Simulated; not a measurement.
N2 on a (010) slab of SnS (Cmcm (No. 63)), 8 planes, outer planes Sn (top) and Sn (bottom), 1 a cell of 65.9 Å², relaxed and still whole (its atoms last):

```yaml
crystal:
  lattice:
    - [8.10979, 0.00000, 0.00000]
    - [0.00000, 8.12276, 0.00000]
    - [0.00000, 0.00000, 26.55049]
  atoms:
    - { symbol: Sn, position: [0.75000, 0.12500, 0.30131] }
    - { symbol: Sn, position: [0.75000, 0.62500, 0.30131] }
    - { symbol: Sn, position: [0.25000, 0.12500, 0.30131] }
    - { symbol: Sn, position: [0.25000, 0.62500, 0.30131] }
    - { symbol: S, position: [0.50000, 0.37500, 0.31185] }
    - { symbol: S, position: [0.50000, 0.87500, 0.31185] }
    - { symbol: S, position: [0.00000, 0.37500, 0.31185] }
    - { symbol: S, position: [0.00000, 0.87500, 0.31185] }
    - { symbol: S, position: [0.75000, 0.12500, 0.39917] }
    - { symbol: S, position: [0.75000, 0.62500, 0.39917] }
    - { symbol: S, position: [0.25000, 0.12500, 0.39917] }
    - { symbol: S, position: [0.25000, 0.62500, 0.39917] }
    - { symbol: Sn, position: [0.50000, 0.37500, 0.40970] }
    - { symbol: Sn, position: [0.50000, 0.87500, 0.40970] }
    - { symbol: Sn, position: [0.00000, 0.37500, 0.40970] }
    - { symbol: Sn, position: [0.00000, 0.87500, 0.40970] }
    - { symbol: Sn, position: [0.97406, 0.12483, 0.51543] }
    - { symbol: Sn, position: [0.97364, 0.62475, 0.51497] }
    - { symbol: Sn, position: [0.47374, 0.12481, 0.51542] }
    - { symbol: Sn, position: [0.47384, 0.62495, 0.51554] }
    - { symbol: S, position: [0.74284, 0.37556, 0.52734] }
    - { symbol: S, position: [0.74246, 0.87536, 0.52733] }
    - { symbol: S, position: [0.24246, 0.37537, 0.52750] }
    - { symbol: S, position: [0.24275, 0.87548, 0.52757] }
    - { symbol: S, position: [0.99317, 0.12524, 0.61291] }
    - { symbol: S, position: [0.99345, 0.62563, 0.61221] }
    - { symbol: S, position: [0.49336, 0.12575, 0.61293] }
    - { symbol: S, position: [0.49332, 0.62517, 0.61304] }
    - { symbol: Sn, position: [0.72590, 0.37444, 0.62465] }
    - { symbol: Sn, position: [0.72624, 0.87521, 0.62463] }
    - { symbol: Sn, position: [0.22593, 0.37492, 0.62477] }
    - { symbol: Sn, position: [0.22528, 0.87433, 0.62496] }
    - { symbol: N, position: [0.93353, 0.67100, 0.74058] }
    - { symbol: N, position: [0.86832, 0.55582, 0.74994] }
```

These are results of an electronic-structure code, DFT PBE+D3(BJ), scalar-relativistic, plane waves, PAW, not measurements. Settings: cutoff 420 eV, Γ-centred mesh 2×2×1 on the computed 34-atom cell, Gaussian smearing of 0.05 eV; no spin polarisation. A dipole correction removes the field between periodic images along c.

It binds with 0.13 eV a molecule against the clean slab and the free molecule (no zero-point or thermal terms); its shortest contact is N–S 3.46 Å. Take first-order desorption with no barrier to adsorption, no reaction on the face and an assumed prefactor of 10^13 s⁻¹.

**Question.** How long does a molecule stay at 473 K?

**Answer.** τ = ν⁻¹·exp(E/k_BT) with k_BT = 0.0408 eV: E/k_BT = 3.2, so τ ≈ 2×10^-12 s. At about one hit a site a second (10⁻⁶ mbar) the coverage is near τ × 1 s⁻¹, so a layer needs more than atmospheric pressure.

**Question.** Where does its peak lie in a desorption experiment heated at 1 K/s?

**Answer.** The peak obeys E/(k_B·T_p²) = (ν/β)·exp(−E/k_BT_p). Solving gives T_p ≈ 50 K (E/k_BT_p = 30.4). An error of 0.1 eV in E moves it by about 38 K, and larger molecules have larger prefactors, which lowers it.

**Question.** Is this physisorption or chemisorption?

**Answer.** The tightest contact, N–Sn 3.82 Å, is 1.82 times the sum of covalent radii, and deformation and lateral interaction add up to -0.01 eV; under 0.01 e cross the plane between them. This is physisorption.

The clean reference is an ideal cut relaxed in this small cell. Real faces with dangling bonds reconstruct or are passivated, and a lower clean face would weaken the binding, shorten τ and lower T_p.

The reference crystal is a form of SnS, which isn't its usual structure.

Wall-clock times, where recorded: PBE+D3(BJ) single point (3 runs, 2 to 34 atoms), 1.6 to 18 s each on 4 threads; PBE+D3(BJ) cell relaxation (4 atoms), 61 s on one thread; PBE+D3(BJ) relaxation (4 runs, 2 to 34 atoms), 28 s to 5.9 min each on 1 to 4 threads. They ran on Arm Neoverse V1 or Intel Xeon 6975P-C (Granite Rapids), where recorded. Launch command of the longest: `dft run input.yaml --threads 4 --pin off --max-ram 10240MiB --backend cpu --events-out ev --progress --plain --runs-dir out`. The times give a sense of scale, and aren't a controlled comparison. Some hosts were shared, and the program was a development build.
